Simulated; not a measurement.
CaGa2: convergence with smearing width

Crystal: CaGa2.

```
Ga Ca
1.0
     4.23886    0.00000    0.00000
    -2.11943    3.67096    0.00000
     0.00000    0.00000    4.41641
Ga Ca
2 1
Direct
  0.66667 0.33333 0.50000
  0.33333 0.66667 0.50000
  0.00000 0.00000 0.00000
```

The cell comes from a database or a generator and needn't be the stable form of this composition.

```yaml
Program: an electronic-structure code
Task: convergence study
Functional: r2SCAN
Potentials_or_basis: PseudoDojo standard (PBE files)
Cutoff: 1088 eV
Density_cutoff: 4354 eV
k_mesh: 6 × 6 × 5
Occupations: methfessel-paxton, width 0.3 eV
Spin: no spin polarisation
```

These are the settings of the first run; the series varies smearing width, with any setting tied to it.

Hardware: 2 threads of Intel(R) Xeon(R) Platinum 8488C (Sapphire Rapids), on a shared host.

```
smearing width  energy less the tightest run, at zero smearing (meV/atom)  SCF cycles  CPU time (s)  peak memory (GiB)
        0.3 eV                                                       0.00           9           7.8               0.79
        0.2 eV                                                       0.01           9           8.1                0.8
       0.15 eV                                                      -0.25           9           7.7                0.8
        0.1 eV                                                      -0.26           8           7.5                0.8
       0.05 eV                                                      -0.11           9           8.2                0.8
      0.025 eV                                                      -0.05           9           9.1               0.79
       0.01 eV                                                      -0.01          10           7.7               0.79
      0.005 eV                                                       0.00          12           8.6               0.79
```

Against the tightest run, the energy stays within 1 meV/atom from 0.3 eV on. Narrower smearing needs a denser k mesh, so at a fixed mesh the narrowest width isn't the most accurate. The tightest run that finished is the yardstick and may itself not be fully converged.

Caveat, for the tightest run too: the meta-GGA runs on potentials made for a GGA.
